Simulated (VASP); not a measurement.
Here is a VASP 6.6.1 calculation.

Contents of INCAR:

```
ALGO     = Fast           # electronic algorithm
EDIFF    = 1E-6           # SCF threshold, eV
ENCUT    = 520            # plane-wave cutoff, eV
GGA      = CA             # functional
ISIF     = 2              # what is computed and relaxed
ISMEAR   = 1              # smearing method
KPAR     = 4            
LASPH    = T              # aspherical terms in the spheres
LCHARG   = F              # write CHGCAR
LREAL    = F              # projectors in reciprocal space
LWAVE    = F              # write WAVECAR
NELM     = 80             # most SCF steps
PREC     = Accurate       # precision mode
SIGMA    = 0.1            # smearing width, eV
```

Contents of KPOINTS:

```
k-points
0
Gamma
  10 10 10
```

File POSCAR:

```
LuSb                                    
1.0
   -0.0000000000      3.0006658641      3.0006658641
    3.0006658641     -0.0000000000      3.0006658641
    3.0006658641      3.0006658641      0.0000000000
  Lu              Sb            
     1     1
Direct
     0.0000000000000000    0.0000000000000000    1.0000000000000000
     0.5000000000000000    0.5000000000000000    0.5000000000000000
```

KPOINTS_OPT

```
explicit points
302
Reciprocal
 0.0000000000  0.0000000000  0.0000000000 1
 0.0263157895  0.0000000000  0.0263157895 1
 0.0526315789  0.0000000000  0.0526315789 1
 0.0789473684  0.0000000000  0.0789473684 1
 0.1052631579  0.0000000000  0.1052631579 1
 0.1315789474  0.0000000000  0.1315789474 1
[... 294 lines left out ...]
 0.4880284300  0.0119715700  0.5000000000 1
 0.5119715700 -0.0119715700  0.5000000000 1
```

Potentials or basis: VASP PAW PBE potentials, release 64 (Lu, Sb).

The run is started by

```bash
$ cat potpaw_PBE.64/Lu/POTCAR potpaw_PBE.64/Sb/POTCAR > POTCAR
$ mpirun -np 4 vasp_std > vasp.out
```

(1) Predict the pressure.

(2) Estimate the band gap along the path.

Answers

(1) -2.0 GPa.

(2) none (metal or under the smearing width).

Caveat: the PAW data sets were made with another functional, which shifts forces and pressure a little; spin-orbit coupling is left out, which moves the levels of the heavy elements.

Cost: the LDA band structure behind this (2 atoms in its input) took 30 s on 4 MPI ranks of Intel Xeon 6975P-C (Granite Rapids). The host was shared with other jobs.
